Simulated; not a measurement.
Here is a calculation.

Contents of input.yaml:

```yaml
crystal:
  lattice:
    - [4.0763099881, 0.0, 0.0]
    - [-2.0381549941, 3.5301880034, 0.0]
    - [0.0, 0.0, 7.351467]
  atoms:
    - { symbol: Sr, position: [0.0, 0.0, 0.0] }
    - { symbol: As, position: [0.3333333333, 0.6666666667, 0.282043] }
    - { symbol: As, position: [0.6666666667, 0.3333333333, 0.717957] }
    - { symbol: Mn, position: [0.3333333333, 0.6666666667, 0.612317], spin: 4.0 }
    - { symbol: Mn, position: [0.6666666667, 0.3333333333, 0.387683], spin: 4.0 }
hamiltonian:
  xc: lda
  pseudopotentials: { kind: paw }
magnetization:
  spin_polarized: true
kpoints:
  mp_grid: { grid: [8, 8, 4] }
scf:
  occupations: { method: fermi_dirac, width: 0.05 }
output:
  forces: true
  stress: true
  write_density: true
  write_potential: true
  elf: true
  volumetric_format: npy
relax:
  f_tol: 0.01
  max_steps: 40
  cell: { stress_tol: 0.05 }
```

Potentials or basis: built-in PAW.

The run is started by

```sh
$ dft run input.yaml --threads 2 --pin off --max-ram 5632MiB --backend cpu --events-out ev --progress --plain --runs-dir out
```

**Question.** Estimate the site moments.

**Answer.** Sr -0.01; As -0.06; Mn +1.85 μB.

**Question.** Estimate the relaxed cell.

**Answer.** a = 3.864 Å, b = 3.864 Å, c = 7.189 Å, α = 90.00°, β = 90.00°, γ = 120.00°.

**Question.** Predict the band gap on the k mesh.

**Answer.** None (metal or under the smearing width).

**Question.** Estimate the absolute moment.

**Answer.** 4.29 μB per cell.

Final structure:
```
Sr As Mn
1.0
     3.86435    0.00000    0.00000
    -1.93218    3.34663    0.00000
     0.00000    0.00000    7.18925
Sr As Mn
1 2 2
Direct
  0.00000 0.00000 0.00000
  0.33333 0.66667 0.28516
  0.66667 0.33333 0.71484
  0.33333 0.66667 0.60708
  0.66667 0.33333 0.39292
```

Run time: the LDA cell relaxation behind this (5 atoms in its input) needed 53 s of wall time on 2 threads of Intel Xeon 6975P-C (Granite Rapids), with a peak memory of 0.64 GiB. The host was shared, so the time is rough. The program was a development build.
